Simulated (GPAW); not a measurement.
# Gd2O3 (P-3m1) in GPAW: reference runs

Aim: a first look at Gd2O3 with PBE, on the cell as given.

Program: GPAW 26.7.0. These are calculated values, not measurements. Logs are shortened: lines on timing, memory, paths and dates and some standing lists are left out, and cuts for length are marked. The log counts tension as positive stress, the text compression.

**1. Starting point**

The structure is trigonal, space group P-3m1 (No. 164). The conventional cell has a = 3.729 Å, b = 3.729 Å, c = 5.894 Å, α = 90.00°, β = 90.00°, γ = 120.00°. Gd (site symmetry 3m) has 4 O at 2.24 to 2.34 Å as nearest neighbours. O (site symmetry 3m) has 4 Gd at 2.24 to 2.34 Å as nearest neighbours. O (site symmetry -3m) is surrounded by 6 Gd at 2.60 Å.

The cell comes from a database or a generator and needn't be the stable form of this composition.

**2. Single point, PBE, collinear spin, ferromagnetic start**

run.py

```python
from ase import Atoms
from ase.dft.bandgap import bandgap
from ase.io import write
from ase.units import Bohr, GPa
from gpaw import GPAW, PW
from gpaw.elf import elf_from_dft_calculation

atoms = Atoms(['Gd', 'Gd', 'O', 'O', 'O'],
              cell=[[3.7285259174, 0.0, 0.0],
                    [-1.8642629587, 3.2289981632, 0.0],
                    [0.0, 0.0, 5.89412876]],
              scaled_positions=[[0.3333333333, 0.6666666667, 0.24787675],
                                [0.6666666667, 0.3333333333, 0.75212325],
                                [0.3333333333, 0.6666666667, 0.64568913],
                                [0.6666666667, 0.3333333333, 0.35431087],
                                [0.0, 0.0, 0.0]],
              pbc=True)
atoms.set_initial_magnetic_moments([7.0, 7.0, 0.0, 0.0, 0.0])

calc = GPAW(mode=PW(800),
            xc='PBE',
            kpts={'size': (8, 8, 5), 'gamma': True},
            occupations={'name': 'fermi-dirac', 'width': 0.05},
            nbands=51,
            convergence={'density': 1e-05, 'energy': 1e-05},
            maxiter=150,
            txt='gpaw.txt')
atoms.calc = calc
energy = atoms.get_potential_energy()
forces = atoms.get_forces()
stress = atoms.get_stress()
calc.write('gs.gpw')
write('result.traj', atoms)
print(f'Energy: {energy:.6f} eV')
print('Forces (eV/A):')
print(forces.round(4))
print('Stress (GPa):', (stress / GPa).round(3))
print('Moments:', calc.get_magnetic_moments().round(3))
print('Fermi level:', round(calc.get_fermi_level(), 4), 'eV')
print(f'Gap: {bandgap(calc)[0]:.4f} eV, direct: {bandgap(calc, direct=True)[0]:.4f} eV')

# fields on the real-space grid
write('density.cube', atoms, data=calc.get_pseudo_density() * Bohr**3)
write('potential.cube', atoms, data=calc.get_electrostatic_potential())
write('spin.cube', atoms, data=(calc.get_pseudo_density(spin=0) - calc.get_pseudo_density(spin=1)) * Bohr**3)
write('elf.cube', atoms, data=elf_from_dft_calculation(calc).data)
```

Potentials or basis: GPAW PAW data sets (gpaw-data 1.2.1), pw.

Launch:

```
$ OMP_NUM_THREADS=1 python run.py
```

gpaw.txt:

```text
__  _  _
 | _ |_)|_||  |
 |__||  | ||/\| - 26.7.0

Input parameters:
  mode=PW(ecut=800.0),
  convergence={'density': 1e-05, 'energy': 1e-05},
  kpts=MonkhorstPack(size=(8, 8, 5), gamma=True),
  maxiter=150,
  nbands=51,
  occupations=Occupations(name='fermi-dirac', width=0.05),
  xc=XC(name='PBE')

Diagonalizing LCAO Hamiltonian
Converting LCAO to pw mode

        O   Gd

        Gd  O

       O

Atoms  # Å, Bohr magnetons
|   | symbol |         x |        y |        z |    initial magnetic moments |
|---|--------|-----------|----------|----------|-----------------------------|
| 0 |     Gd | -0.000000 | 2.152665 | 1.461017 | ( 0.0000,  0.0000,  7.0000) |
| 1 |     Gd |  1.864263 | 1.076333 | 4.433111 | ( 0.0000,  0.0000,  7.0000) |
| 2 |      O | -0.000000 | 2.152665 | 3.805775 | ( 0.0000,  0.0000,  0.0000) |
| 3 |      O |  1.864263 | 1.076333 | 2.088354 | ( 0.0000,  0.0000,  0.0000) |
| 4 |      O |  0.000000 | 0.000000 | 0.000000 | ( 0.0000,  0.0000,  0.0000) |

Unit cell  # Å
| periodic |         x |        y |        z |  lengths |     angles |
|----------|-----------|----------|----------|----------|------------|
|      yes |  3.728526 | 0.000000 | 0.000000 | 3.728526 |  90.000000 |
|      yes | -1.864263 | 3.228998 | 0.000000 | 3.728526 |  90.000000 |
|      yes |  0.000000 | 0.000000 | 5.894129 | 5.894129 | 120.000000 |

Number of symmetries: 12
Symmetry operations  # r_c * U_cc + t_c -> r_c
|    | kind |            matrix            |
|----|------|------------------------------|
|  0 |  σ   |  1, 1, 0,  0,-1, 0,  0, 0, 1 |
|  1 |  S6  |  1, 1, 0, -1, 0, 0,  0, 0,-1 |
|  2 |  E   |  1, 0, 0,  0, 1, 0,  0, 0, 1 |
|  3 |  C2  |  1, 0, 0, -1,-1, 0,  0, 0,-1 |
|  4 |  C2  |  0, 1, 0,  1, 0, 0,  0, 0,-1 |
|  5 |  C3  |  0, 1, 0, -1,-1, 0,  0, 0, 1 |
|  6 |  S6  |  0,-1, 0,  1, 1, 0,  0, 0,-1 |
|  7 |  σ   |  0,-1, 0, -1, 0, 0,  0, 0, 1 |
|  8 |  σ   | -1, 0, 0,  1, 1, 0,  0, 0, 1 |
|  9 |  i   | -1, 0, 0,  0,-1, 0,  0, 0,-1 |
| 10 |  C3  | -1,-1, 0,  1, 0, 0,  0, 0, 1 |
| 11 |  C2  | -1,-1, 0,  0, 1, 0,  0, 0,-1 |

BZ-sampling:
  Number of BZ points: 320
  Number of IBZ points: 40

  Monkhorst-Pack size: [8, 8, 5]
  Monkhorst-Pack shift: [0.0625, 0.0625, 0.0]

K-points  # in reciprocal-cell coordinates
|     |                                coordinates |     weight |
|-----|--------------------------------------------|------------|
|   0 | (  0.00000000,   0.00000000,   0.00000000) | 0.00312500 |
|   1 | (  0.00000000,   0.00000000,   0.20000000) | 0.00625000 |
|   2 | (  0.00000000,   0.00000000,   0.40000000) | 0.00625000 |
|   3 | (  0.12500000,   0.00000000,  -0.40000000) | 0.01875000 |
|   4 | (  0.12500000,   0.00000000,  -0.20000000) | 0.01875000 |
|   5 | (  0.12500000,   0.00000000,   0.00000000) | 0.01875000 |
|   6 | (  0.12500000,   0.00000000,   0.20000000) | 0.01875000 |
|   7 | (  0.12500000,   0.00000000,   0.40000000) | 0.01875000 |
|   8 | (  0.25000000,  -0.12500000,   0.00000000) | 0.01875000 |
|   9 | (  0.25000000,  -0.12500000,   0.20000000) | 0.03750000 |
| ... |                                            |            |
|  39 | (  0.50000000,   0.50000000,   0.40000000) | 0.01875000 |

Plane wave coefficients: 3681
Cutoff: 800.0 eV

Spin-components: 2 (collinear spins)
Bands:           51
Projectors:      31
Spin-degeneracy: 1
Datatype:        complex128

Parallelization:
  kpt:    1
  domain: 1
  band:   1

Density:
  Valence electrons: 54.0
  Components: 2
  Grid points: [25 25 40]
  Charge: 0.0  # |e|

Potential:
  Grid points: [25 25 40]

species:
  Gd:
    name:    Gadolinium
    Z:       64.0
    valence: 18
    core:    46
    charge:  0.0  # [|e|]
    compensation charges:
      type: gauss
      rc: 0.35  # [Å]
      lmax: 2
    cutoffs:
      filter: 1.17  # [Å]
      core: 1.83  # [Å]
    projectors
    | kind |    occ | energy [eV] | rcut [Å] |
    |------|--------|-------------|----------|
    |   5s |  2.000 |     -49.740 |    1.164 |
    |   6s |  2.000 |      -4.126 |    1.164 |
    |   5p |  6.000 |     -27.264 |    1.164 |
    |   6p |  0.000 |      -1.333 |    1.164 |
    |   5d |  1.000 |      -2.532 |    1.164 |
    |   4f |  7.000 |      -8.689 |    1.164 |
    |    d |        |      24.679 |    1.164 |
    |    f |        |      18.522 |    1.164 |

    Using partial waves for Gd as LCAO basis

  O:
    name:    Oxygen
    Z:       8.0
    valence: 6
    core:    2
    charge:  0.0  # [|e|]
    compensation charges:
      type: gauss
      rc: 0.21  # [Å]
      lmax: 2
    cutoffs:
      filter: 1.17  # [Å]
      core: 0.83  # [Å]
    projectors
    | kind |    occ | energy [eV] | rcut [Å] |
    |------|--------|-------------|----------|
    |   2s |  2.000 |     -23.961 |    0.688 |
    |   2p |  4.000 |      -9.029 |    0.598 |
    |    s |        |       3.251 |    0.688 |
    |    p |        |      18.182 |    0.598 |
    |    d |        |       0.000 |    0.619 |

    Using partial waves for O as LCAO basis

Reference energy: -619525.704754  # eV

eigensolver:
  PPCG
  Converge bands: occupied
  niter=2

density mixing:
  MSR1-Mixer
  Pratt-step length: 0.05
  Maximum mixing coefficient: 0.75
  Old densities: 10
  SVD Regularization: 0.005
  Good broyden scale: 1.0
  Trust region scale: 1.0
  Backstep threshold: 4.0
  History deletion threshold: 6.0
  Fourier metric: weight=20.0, sigma=0.015

occupation numbers:
  Fermi-Dirac:
    width: 0.0500  # eV

poisson solver:
  ecut: 6400.0  # eV

xc functional:
  name: PBE with 2 nearest neighbor stencil

convergence criteria:
- Maximum integral of absolute [dens]ity change: 1e-05 electrons / valence electron
- Maximum [total energy] change in last 3 cyles: 1e-05 eV / valence electron
- Maximum integral of absolute [eigenst]ate change: 4e-08 eV^2 / valence electron
maximum number of iterations: 150

SCF iterations
|iter     | |      energy | eigst |  dens |  magmom |
|---------|-|-------------|-------|-------|---------|
|iter:   1| |  -82.374212 | +0.73 |       | +13.9917|
|iter:   2| |  -68.208875 | -0.46 | -0.52 | +13.7903|
|iter:   3| |  -64.082039 | -1.00 | -0.91 | +13.8360|
|iter:   4| |  -60.315910 | -0.68 | -0.98 | +13.9160|
|iter:   5| |  -60.020912 | -1.48 | -1.17 | +13.9525|
|iter:   6| |  -60.011236 | -1.83 | -1.25 | +13.9656|
|iter:   7| |  -60.097583 | -2.16 | -1.46 | +13.9776|
|iter:   8| |  -60.095115 | -3.86 | -1.75 | +13.9539|
|iter:   9| |  -60.080256 | -3.69 | -1.89 | +13.9226|
|iter:  10| |  -60.071155 | -3.86 | -2.11 | +13.9143|
|iter:  11| |  -60.068429 | -4.44 | -2.32 | +13.9268|
|iter:  12| |  -60.063260 | -3.52 | -2.44 | +13.9501|
|iter:  13| |  -60.063619 | -4.58 | -2.68 | +13.9924|
|iter:  14| |  -60.063673c| -5.42 | -3.17 | +13.9998|
|iter:  15| |  -60.063681c| -6.37 | -3.65 | +14.0009|
|iter:  16| |  -60.063683c| -6.57 | -3.94 | +14.0005|
|iter:  17| |  -60.063683c| -7.10 | -4.44 | +14.0001|
|iter:  18| |  -60.063683c| -7.69c| -4.81 | +14.0000|
|iter:  19| |  -60.063683c| -8.45c| -5.48c| +14.0000|

Converged in 19 steps
Energy contributions relative to reference atoms: (reference = -619525.704754)

Energy contributions:
  Kinetic:         113.413819
  Coulomb:        -108.254989
  Zero:             -0.636146
  External:          0.000000
  Xc:              -64.586368
  Entropy:          -0.000000
  Spinorbit:         0.000000
  ----------------------------
  Free energy:     -60.063683
  Extrapolated:    -60.063683

dipole moment: (-5.237257, -9.071196, -16.558323)  # |e|*Ang

Total magnetic moment: (0.000000, 0.000000, 13.999996)

Local magnetic moments
|        x |        y |        z |
|----------|----------|----------|
| 0.000000 | 0.000000 | 6.839301 |  # Gd   0
| 0.000000 | 0.000000 | 6.839301 |  # Gd   1
| 0.000000 | 0.000000 | 0.002553 |  # O    2
| 0.000000 | 0.000000 | 0.002553 |  # O    3
| 0.000000 | 0.000000 | 0.003174 |  # O    4

Fermi level: 9.564
Eigenvalues  # (at kpt = [0.000, 0.000, 0.000])
| band index |      eig [eV] | occ [0-1] |      eig [eV] | occ [0-1] |
|------------|---------------|-----------|---------------|-----------|
|          0 |       -34.443 |     1.000 |       -31.389 |     1.000 |
|        ... |               |           |               |           |
|         19 |         6.060 |     1.000 |         7.746 |     1.000 |
|         20 |         6.302 |     1.000 |        11.252 |     0.000 |
|         21 |         6.302 |     1.000 |        11.446 |     0.000 |
|         22 |         6.309 |     1.000 |        11.446 |     0.000 |
|         23 |         6.413 |     1.000 |        11.590 |     0.000 |
|         24 |         6.419 |     1.000 |        11.590 |     0.000 |
[... 8 lines left out ...]
|         33 |         8.225 |     1.000 |        11.885 |     0.000 |
|         34 |        12.246 |     0.000 |        12.784 |     0.000 |
|        ... |               |           |               |           |
|         50 |        25.887 |     0.000 |        26.480 |     0.000 |

Gap: 3.028 eV
Transition (v -> c):
  (s=0, k=0, n=33, [0.00, 0.00, 0.00]) -> (s=1, k=0, n=20, [0.00, 0.00, 0.00])
No difference between direct/indirect transitions

Forces  # eV/Ang
|        x |        y |        z |
|----------|----------|----------|
| -0.00000 |  0.00000 | -0.04670 |  # Gd   0
|  0.00000 | -0.00000 |  0.04670 |  # Gd   1
| -0.00000 |  0.00000 |  0.00206 |  # O    2
|  0.00000 |  0.00000 | -0.00206 |  # O    3
| -0.00000 |  0.00000 |  0.00000 |  # O    4

Stress tensor  # eV/Ang^3
|         x |         y |         z |
|-----------|-----------|-----------|
| -0.017059 |  0.000000 |  0.000000 |
|  0.000000 | -0.017059 | -0.000000 |
|  0.000000 | -0.000000 | -0.017739 |

# Writing to gs.gpw (mode='')
```

It took 7.7 min on 1 thread of Intel Xeon Platinum 8259CL at 2.50GHz (Skylake/Cascade Lake), shared host; peak memory 0.49 GiB.

What came out:

| Property | Result |
| --- | --- |
| Free energy | -60.0637 eV |
| Pressure | 2.8 GPa |
| Largest force | 0.047 eV/Å |
| Band gap on the k mesh | 3.03 eV, direct |
| Net moment | 14.00 μB per cell |
| Site moments | Gd +6.84; O +0.00 μB |

Forces on the atoms (eV/Å):
```
Gd   0.000  0.000 -0.047
Gd   0.000  0.000  0.047
O    0.000  0.000  0.002
O    0.000  0.000 -0.002
O    0.000  0.000  0.000
```

Levels at points of the mesh, in eV from the valence-band top:
Spin up:
| k point | band 30 | band 31 | band 32 | band 33 | band 34 | band 35 | band 36 | band 37 | band 38 | band 39 |
| --- | --- | --- | --- | --- | --- | --- | --- | --- | --- | --- |
| (0.00, 0.00, 0.00) | -1.65 | -1.30 | -0.30 | -0.30 | 0.00 | 4.02 | 4.57 | 4.57 | 5.10 | 6.77 |
| (0.50, 0.50, 0.00) | -1.34 | -0.88 | -0.70 | -0.70 | -0.27 | 3.98 | 5.52 | 5.84 | 5.88 | 6.45 |
Spin down:
```csv
k point,band 16,band 17,band 18,band 19,band 20,band 21,band 22,band 23,band 24,band 25
"(0.00, 0.00, 0.00)",-2.87,-2.47,-0.90,-0.90,-0.48,3.03,3.22,3.22,3.37,3.37
"(0.50, 0.50, 0.00)",-1.65,-1.31,-1.28,-1.19,-0.82,3.06,3.13,3.22,3.29,3.32
```

Caveat: one-centre terms of the f shell are cut off; spin-orbit coupling is left out, which moves the levels of the heavy elements; an odd mesh through Γ misses points on the zone boundary, where band edges often lie; without U or exact exchange the f levels are misplaced, which can shift volumes. The state reached can hang on the start; a lower one may exist.
